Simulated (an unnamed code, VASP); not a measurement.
## One calculation of MgB, two programs

```xyz
2
Lattice="2.9254 0.0000 0.0000 0.0000 2.9254 0.0000 0.0000 0.0000 2.9254" Properties=species:S:1:pos:R:3 pbc="T T T"
Mg    1.4627    1.4627    1.4627
B     0.0000    0.0000    0.0000
```

Alike in both runs: task single point; functional PBEsol; k mesh 6 × 6 × 6; occupations gaussian, width 0.1 eV; no spin polarisation.

|  | VASP | unnamed code |
| --- | --- | --- |
| version | VASP 6.6.1 | unnamed code |
| potentials or method | VASP PAW PBE potentials, release 64 (Mg, B) | scalar-relativistic, plane waves, PAW |
| plane-wave cutoff (eV) | 520 | 420 |
| valence electrons in the cell | 5 | 13 |

|  | VASP | unnamed code | unnamed code less VASP |
| --- | --- | --- | --- |
| gap on the k mesh at the Fermi level (eV) | none | none | - |
| pressure (GPa) | -4.3 | -4.2 | +0.08 |

A gap of «none» marks a metal or a gap that the smearing closes. The two sets of potentials don't hold the same shells in valence.

Caveats: the PAW data sets were made with another functional, which shifts forces and pressure a little (VASP).
